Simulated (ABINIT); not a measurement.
Crystal: NdH2.

```xyz
3
Lattice="0.0000 2.7350 2.7350 2.7350 0.0000 2.7350 2.7350 2.7350 0.0000" Properties=species:S:1:pos:R:3 pbc="T T T"
Nd    0.0000    0.0000    0.0000
H     4.1025    4.1025    4.1025
H     1.3675    1.3675    1.3675
```

| Item | Value |
| --- | --- |
| Program | ABINIT 10.8.3 (patched build) |
| Task | relaxation of cell and atoms |
| Functional | PBEsol |
| Potentials or basis | JTH PAW PBE v2.0 |
| Cutoff | 680 eV |
| k mesh | 6 × 6 × 6 |
| Occupations | fermi-dirac, width 0.05 eV |
| Spin | collinear spin, ferromagnetic start |
| Starting moments | [3.0, 0.0, 0.0] μB |

At the start: pressure -1.7 GPa; volume 13.64 Å³/atom.

Task: How do energy, volume and symmetry change on relaxing?

Result: Over 4 steps the energy falls by 2.2 meV/atom and the volume is 13.24 Å³/atom (-2.9 %); space group Fm-3m (No. 225, to 0.05 Å); moment 3.64 μB per cell.

The path:
```csv
step,energy change (eV),largest force (eV/Å),pressure (GPa),volume (Å³)
1,0.0000,0.0000,-1.73,40.92
2,-0.0021,0.0000,-1.44,40.70
3,-0.0067,0.0000,0.06,39.68
4,-0.0067,0.0000,0.00,39.72
```

Final structure:
```xyz
3
Lattice="0.0000 2.7080 2.7080 2.7080 0.0000 2.7080 2.7080 2.7080 0.0000" Properties=species:S:1:pos:R:3 pbc="T T T"
Nd    0.0000    0.0000    0.0000
H     4.0619    4.0619    4.0619
H     1.3540    1.3540    1.3540
```

Caveat: Libxc's GGAs can fail where the two spin gradients oppose each other; the magnetic or orbital state may not be the lowest; the PAW data sets were made with another functional, which shifts forces and pressure a little; without U or exact exchange the f levels are misplaced, which can close gaps and shift moments and volumes.

Time and hardware: the PBEsol cell relaxation behind this (3 atoms in its input) took 3.9 min (wall time) on one thread of Arm Neoverse V2. Command: `abinit run.abi > log 2>&1`. The host was shared, so the time is rough.
